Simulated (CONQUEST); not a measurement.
Crystal: ZnNi.

```xyz
2
Lattice="2.9083 0.0000 0.0000 0.0000 2.9083 0.0000 0.0000 0.0000 2.9083" Properties=species:S:1:pos:R:3 pbc="T T T"
Zn    1.4542    1.4542    1.4542
Ni    0.0000    0.0000    0.0000
```

Base run:

- Program: CONQUEST 1.3
- Functional: PBE
- Potentials or basis: PseudoDojo NC PBE, DZP, grid cutoff 150 Ha
- k mesh: 8 × 8 × 8
- Occupations: fermi-dirac, width 0.05 eV
- Spin: collinear spin, ferromagnetic start
- Starting moments: [0.0, 1.0] μB

Its results: band gap on the k mesh none (metal or under the smearing width); pressure 0.1 GPa; net moment 0.01 μB per cell.

Task: The run is repeated on the same cell with these changes: k mesh from 8 × 8 × 8 to 7 × 7 × 7; dispersion from none to D2. What comes out?

Result: Band gap on the k mesh none (metal or under the smearing width); pressure -2.6 GPa; net moment 0.00 μB per cell.

Several settings changed at once, so the effect can't be laid on one alone.

Caveats: the basis of atomic orbitals isn't converged, which shifts pressures, moduli and gaps; pairwise dispersion overbinds metals, which lowers pressure and volume (some runs).

Wall time of the runs: PBE+D2 single point, 2.5 min on one thread of Intel Xeon Platinum 8488C (Sapphire Rapids); PBE single point, 6.5 min on one thread of Intel Xeon Platinum 8559C (Emerald Rapids). Launch command: `Conquest`. Each time covers all that its run computed. The hosts were shared with other jobs, which can slow a run.
